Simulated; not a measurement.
Crystal: KBr.

```
Br K
1.0
     0.00000    3.30000    3.30000
     3.30000    0.00000    3.30000
     3.30000    3.30000    0.00000
Br K
1 1
Cartesian
  3.3000 3.3000 3.3000
  0.0000 0.0000 0.0000
```

Base run:

```yaml
Program: an electronic-structure code
Functional: r2SCAN
Potentials_or_basis: all-electron LAPW, scalar-relativistic
Cutoff: 128 eV
Density_cutoff: 512 eV
Basis_error_allowed: 0.001 eV/atom
k_mesh: 7 × 7 × 7
Occupations: fermi-dirac, width 0.05 eV
Spin: no spin polarisation
```

Its results: band gap on the k mesh 5.08 eV, direct; pressure 0.1 GPa.

Question: After a change of settings the same cell gave: band gap on the k mesh 4.44 eV, direct; pressure 1.5 GPa. Which change was it?
A. functional from r2SCAN to PBEsol
B. functional from r2SCAN to LDA
C. functional from r2SCAN to BLYP

Answer: C.

r2SCAN gives the wider gap, since meta-GGAs in the generalised Kohn-Sham scheme recover part of the derivative discontinuity.

Not every run made on this cell is shown here.

Timing: 5 timed runs behind this (inputs of 2 atoms) needed 3.8 to 9.3 s of wall time each (median 4 s), on one thread of various Arm Neoverse and Intel Xeon processors. The hosts were shared, so the times are rough. The program was a development build.
